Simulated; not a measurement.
ScS:

```xyz
2
Lattice="0.0000 2.5830 2.5830 2.5830 0.0000 2.5830 2.5830 2.5830 0.0000" Properties=species:S:1:pos:R:3 pbc="T T T"
Sc    2.5830    2.5830    2.5830
S     0.0000    0.0000    0.0000
```

Base run:

| Quantity | Value |
| --- | --- |
| Program | unnamed code |
| Functional | revPBE |
| Potentials or basis | all-electron LAPW, scalar-relativistic |
| Cutoff | 221 eV (chosen from the basis error) |
| Basis error allowed | 0.001 eV/atom |
| k mesh | 9 × 9 × 9 |
| Occupations | fermi-dirac, width 0.05 eV |
| Spin | no spin polarisation |

Its results: pressure 5.3 GPa.

The run is repeated on the same cell with these changes: functional from revPBE to PBE; occupations from fermi-dirac, width 0.05 eV to gaussian, width 0.018 eV. What comes out?

Pressure 3.1 GPa.

Timing: of two timed runs behind this (inputs of 2 atoms), the shorter took 5.1 s of wall time and the longer 8.9 s, on one thread of Arm Neoverse V1. The hosts were shared, and the program was a development build.
